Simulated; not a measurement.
# Ta₃N₅: Field gradients at the nuclei

The cell is a refined structure from the COD, its atoms then relaxed with PBE in this cell.

```
Ta N
1.0
     1.94310   -5.10590    0.00000
     1.94310    5.10590    0.00000
     0.00000    0.00000   10.26240
Ta N
6 10
Direct
  0.80167 0.19833 0.75000
  0.19833 0.80167 0.25000
  0.86626 0.13374 0.05967
  0.13374 0.86626 0.55967
  0.13374 0.86626 0.94033
  0.86626 0.13374 0.44033
  0.23633 0.76367 0.75000
  0.76367 0.23633 0.25000
  0.95302 0.04698 0.62004
  0.04698 0.95302 0.12004
  0.04698 0.95302 0.37996
  0.95302 0.04698 0.87996
  0.69051 0.30949 0.57337
  0.30949 0.69051 0.07337
  0.30949 0.69051 0.42663
  0.69051 0.30949 0.92663
```

Sites (sets of like atoms) are named by element and the number of their first atom in this list.

All values are calculated (DFT, PBE, plane waves and PAW (field gradients read without the response of the frozen cores, which leaves them typically 4 to 6 % off), scalar-relativistic, 420 eV cutoff, Γ-centred 8×8×3 k-points, Fermi–Dirac smearing 0.02 eV), not measured.

Conventions: |V_zz| ≥ |V_yy| ≥ |V_xx|, η = (V_xx − V_yy)/V_zz, C_Q = eQV_zz/h. Directions are in the Cartesian axes of the cell vectors above, for the atom listed; none is given where the gradient is under 0.02 or η is above 0.95.

| site | first atom | first shell | V_zz (10²¹ V/m²) | η | direction of V_zz (x, y, z) |
| --- | --- | --- | --- | --- | --- |
| Ta1 | 1 | 6 N at 2.04–2.14 Å | -9.32 | 0.07 | 0.00 0.00 1.00 |
| Ta3 | 3 | 6 N at 1.95–2.26 Å | 9.59 | 0.65 | 0.00 0.05 1.00 |
| N7 | 7 | 4 Ta at 2.05–2.22 Å | 0.82 | 0.21 | 0.00 0.00 1.00 |
| N9 | 9 | 3 Ta at 1.95–2.05 Å | -2.45 | 0.76 | 0.00 0.97 -0.25 |
| N13 | 13 | 4 Ta at 2.03–2.26 Å | 0.68 | 0.04 | 0.00 0.74 0.67 |

At this cell the PBE pressure is 5 GPa, so with PBE the cell would grow if it were relaxed. Without spin–orbit coupling the gradients at and beside Ta can be off by some per cent, at some sites by more.

The run behind this (16 atoms in its input) took 2.7 min of wall time on one thread of Intel Xeon Platinum 8259CL (Skylake/Cascade Lake), with a peak memory of 0.93 GiB. The command was `dft run input.yaml --threads 1 --pin off --max-ram 3072MiB --backend cpu --events-out ev --progress --plain --runs-dir out`. The host was shared, and the program was a development build.
